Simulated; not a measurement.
NaIn: energy from the work of forces and stress

```xyz
4
Lattice="0.0000 3.6660 3.6660 3.6660 0.0000 3.6660 3.6660 3.6660 0.0000" Properties=species:S:1:pos:R:3 pbc="T T T"
Na    0.0000    0.0000    0.0000
Na    1.8330    1.8330    1.8330
In    3.6660    3.6660    3.6660
In    5.4990    5.4990    5.4990
```

The calculation used DFT PBEsol, scalar-relativistic, plane waves, PAW.

Settings: cutoff 420 eV, Γ-centred mesh 10×10×10 on the computed 4-atom cell, Gaussian smearing of 0.10 eV; no spin polarisation.

At the start the stress (GPa, compression positive, xx yy zz yz xz xy) is -0.21 -0.21 -0.21 0.00 0.00 0.00 and all forces are under 0.005 eV/Å. Each variant moves atoms by u and then strains the cell by ε, so an atom ends at (r + u)(1 + ε); shears are tensor components, each standing twice in ε. The starting volume is 98.54 Å³.

Variant 1: strain (xx yy zz yz xz xy, %) 2.64 2.64 2.64 0.00 0.00 0.00. There the stress is -1.86 -1.86 -1.86 0.00 0.00 0.00 GPa.

Variant 2: no strain, moves (Å) Na2 (0.143, -0.009, 0.043). There the stress is -0.16 -0.13 -0.13 0.06 0.03 0.01 GPa and the forces (eV/Å) are Na1 (0.09, -0.01, 0.03); Na2 (-0.26, 0.01, -0.08); In3 (0.13, 0.01, 0.04); In4 (0.04, 0.00, 0.01).

Variant 3: strain (xx yy zz yz xz xy, %) 3.53 3.53 3.53 0.00 0.00 0.00. There the stress is -2.29 -2.29 -2.29 0.00 0.00 0.00 GPa.

Variant 4: strain (xx yy zz yz xz xy, %) -2.33 -2.33 -2.33 0.00 0.00 0.00. There the stress is 1.92 1.92 1.92 0.00 0.00 0.00 GPa.

Problem. Estimate each change of free energy from forces and stresses by the trapezoid rule along the path (r + tu)(1 + tε), t from 0 to 1, and compare with the computed change.

Solution. The derivative of the energy along the path is −F·u(1 + tε) for the atoms and −V σ(1 + tε)⁻¹ : ε for the cell, with F, σ and V taken at t (σ positive in compression; 1 eV/Å³ = 160.2 GPa). Averaging t = 0 and t = 1 gives, in meV per atom:
```
variant work on atoms work on cell sum computed
      1            0.0          13.2  13.2      13.7
      2            5.1           0.0   5.1       5.1
      3            0.0          21.7  21.7      22.8
      4            0.0           8.7   8.7       8.3
```

The rule is exact for a quadratic energy surface and overshoots a term ct³ by c/2, so the difference between the last two columns measures the net anharmonic part along the path (terms of opposite sign can cancel, and the finite basis adds a little): 0 to 6 % here.

Run times: 5 timed runs behind this (PBEsol single point; inputs of 4 atoms) took 4.4 to 64 s of wall time each (median 4.6 s), on one thread (processor not recorded). The program was a development build.
